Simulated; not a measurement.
CsO2:

```
Cs O
1.0
    -2.23850    2.23850    3.67500
     2.23850   -2.23850    3.67500
     2.23850    2.23850   -3.67500
Cs O
1 2
Direct
  0.00000 0.00000 0.00000
  0.58110 0.58110 0.00000
  0.41890 0.41890 0.00000
```

Program: an electronic-structure code. Alike in all runs: task band structure; potentials or basis built-in PAW; no spin polarisation; cell as given; k mesh 8 × 8 × 8; smearing fermi-dirac 0.05 eV.

**Question.** Order these runs on this cell by their pressure, lowest first.
A. level revPBE; cutoff (eV) 420
B. level LDA; cutoff (eV) 420
C. level r2SCAN; cutoff (eV) 500

**Answer.** B (3.0 GPa), C (6.1 GPa), A (9.2 GPa).

Caveats: an odd number of electrons without spin polarisation forces a metal; a magnetic or distorted state may lie lower; the PAW data sets come from PBE, with cores solved anew for the run's functional, which leaves a small shift of forces and pressure.

Wall time of the runs with 3 atoms in the input: LDA band structure, 4.5 s; revPBE band structure, 4.7 s; r2SCAN band structure, 10 s. They ran on 2 threads of Arm Neoverse V2. Each time covers all that its run computed. The hosts were shared, and the program was a development build.
